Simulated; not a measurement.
Input file:

```yaml
crystal:
  lattice:
    - [2.6996497313, 1.555132245, 2.5088333369]
    - [-2.691238188, 1.5093029412, 2.527845951]
    - [-0.0354835697, -3.1390137712, 2.5636988913]
  atoms:
    - { symbol: Ba, position: [0.0284988102, -0.0123096866, 0.008332661] }
    - { symbol: C, position: [0.5835560163, 0.5826128425, 0.5754520276] }
    - { symbol: C, position: [0.3879465143, 0.4296981849, 0.4162166522] }
basis:
  ecutwfc: 420
kpoints:
  mp_grid: { grid: [9, 9, 9] }
hamiltonian:
  xc: pbesol
scf:
  occupations: { method: gaussian, width: 0.02 }
output:
  forces: true
  stress: true
  eigenvalues: true
```

Run as
```bash
dft run input.yaml --threads 1 --pin off --max-ram 1331MiB --backend cpu --events-out ev --progress --plain --runs-dir out
```

Theory: DFT PBEsol, scalar-relativistic, plane waves, PAW.

From the run's log, abridged (final results; tables in files aren't shown):

```
SCF 1 converged in 6 iterations: F = -6355.221310 eV  dr2 = 5.65e-9
SCF converged after 6 iterations
Free energy (F): -6355.221310 eV
Harris-Foulkes:  -6355.221310 eV  (|F-HF|=1.16e-10)
Internal energy: -6355.221310 eV  (E = F + TS)
E sigma→0 (E₀):  -6355.221310 eV
Fermi energy:    6.759656 eV
--- Per-component energies (eV) ---
  E_band       = -56.469373
  E_kinetic    = 335.649615
  E_local      = -496.125176  (includes V_loc(G=0)·N_el)
  E_nonlocal   = 113.589714
  E_hartree    = 144.511879
  E_xc         = -259.015172
  E_vxc        = -249.822895  (∫ρ·V_xc dr)
  E_paw        = -5329.766329  (= ΣΔE_a)
  E_vpaw       = -48.784589  (= ΣTr[D̂ρ^β])
  E_aug_tail   = 0.000011  (compensation charges beyond the density's cutoff)
  E_ewald      = -864.259486
  E_core_change = 0.193634  (= ΣΔE_core)
  E_smearing   =  0.000000  (= −TS)
--- Forces (eV/Å), atoms counted from 1 ---
  atom   1  Ba    -0.10010485     0.02686212    -0.11079216
  atom   2  C     -0.24197628    -0.15245350    -1.32706100
  atom   3  C      0.34205234     0.12562455     1.43785859
--- Stress (GPa, compression-positive) ---
       -4.316114       0.201487       0.221893
        0.201487      -5.687643       0.531816
        0.221894       0.531817     -10.033307
  P = ⅓ Tr σ = -6.6790 GPa (-66.790 kbar)
--- Band table (eV; the first three rows and the last of 365) ---
  k-point 0: bands = ["-20.7843", "-6.2990", "-5.7123", "-5.6580", "-5.6144", "3.3540", "4.0332", "5.1666", "5.2563", "7.5345", "7.6184", "11.0511", "11.2389"]
  k-point 1: bands = ["-20.7786", "-6.4336", "-5.7148", "-5.6212", "-5.5395", "3.1519", "4.1134", "5.1357", "5.2189", "7.6594", "7.9216", "10.9696", "11.3368"]
  k-point 2: bands = ["-20.7641", "-6.6951", "-5.6947", "-5.6125", "-5.3655", "2.7494", "4.2003", "5.1049", "5.1449", "7.9099", "8.7819", "10.7245", "11.5593"]
  k-point 364: bands = ["-20.7184", "-6.9953", "-5.7017", "-5.6744", "-5.2472", "2.0745", "4.2929", "4.5689", "5.2631", "9.0808", "10.4806", "10.6856", "11.5514"]
```

Self-consistency was reached.

Time and hardware: the PBEsol single point behind this (3 atoms in its input) took 64 s on one thread (processor not recorded). The program was a development build.
